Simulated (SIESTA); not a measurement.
**ZnCdSeS under changes of volume**

One of the cells (25.439 Å³/atom); the others are scaled copies at fixed shape and fractional positions:

```
CELL_PARAMETERS angstrom
4.13473 0.00000 0.00000
-2.06736 3.58078 0.00000
0.00000 0.00000 6.87287
ATOMIC_POSITIONS crystal
Cd 0.00000 0.00000 0.51697
Se 0.33333 0.66667 0.35357
Zn 0.33333 0.66667 0.98950
S 0.00000 0.00000 0.89196
```

The cell comes from a database or a generator and needn't be the stable form of this composition.

```yaml
Program: SIESTA 5.4.2
Functional: PBE
Potentials_or_basis: PseudoDojo 0.4 standard (PBE files)
Basis: DZP (energy shift 0.003 Ry; two zetas on semicore shells)
Grid_cutoff: 800 Ry
Energy_shift: 0.003 Ry
k_mesh: 8 × 8 × 4
Occupations: fermi-dirac, width 0.05 eV
Spin: no spin polarisation
```

```tsv
volume (Å³/atom)	energy over the lowest point (meV/atom)	pressure (GPa)	gap on the mesh (eV)	largest force (eV/Å)
23.444	15.15	3.9	0.97	0.195
23.943	5.31	2.4	0.90	0.133
24.442	0.00	1.1	0.82	0.106
25.439	0.55	-1.1	0.69	0.113
25.938	?	?	?	?
26.437	13.60	-3.0	0.56	0.156
```

Q: What does the run at 25.938 Å³/atom give?

A: Energy over the lowest point 5.67 meV/atom; pressure -2.1 GPa; gap on the mesh 0.62 eV; largest force 0.132 eV/Å.

Worked out: A Birch-Murnaghan fit of order 3 (a polynomial in V^(-2/3)) to the other rows has its minimum at 24.89 Å³/atom with B0 = V·E''(V) = 57 GPa and B' = 4.9 at fixed shape and positions, which overstates the stiffness. It gives 5.70 meV/atom at 25.938 Å³/atom, against the run's 5.67, and -dE/dV = -2.1 GPa, against -2.1. A straight line through the other rows of the gap, of slope -3.41 eV per unit of ln V (its deformation potential), gives 0.62 eV, against the run's 0.62.

Energies are extrapolated to zero smearing.

Caveats: short orbitals over semicore shells can move pressures by several GPa; the valence orbitals were made in a potential fitted to the semicore shell under them, which widens gaps by tenths of an eV or more; the basis of atomic orbitals isn't converged, which shifts pressures, moduli and gaps.

A mesh can miss the band edges. Spin-orbit coupling on Cd, Se is left out.

Cost: 6 timed runs behind this (PBE single point; inputs of 4 atoms) took 66 to 69 s of wall time each (median 68 s), on one thread of Arm Neoverse V2. Launch command of the longest: `siesta < ZnCdSeS.fdf > ZnCdSeS.out 2>&1`. The hosts were shared with other jobs, which can slow a run.
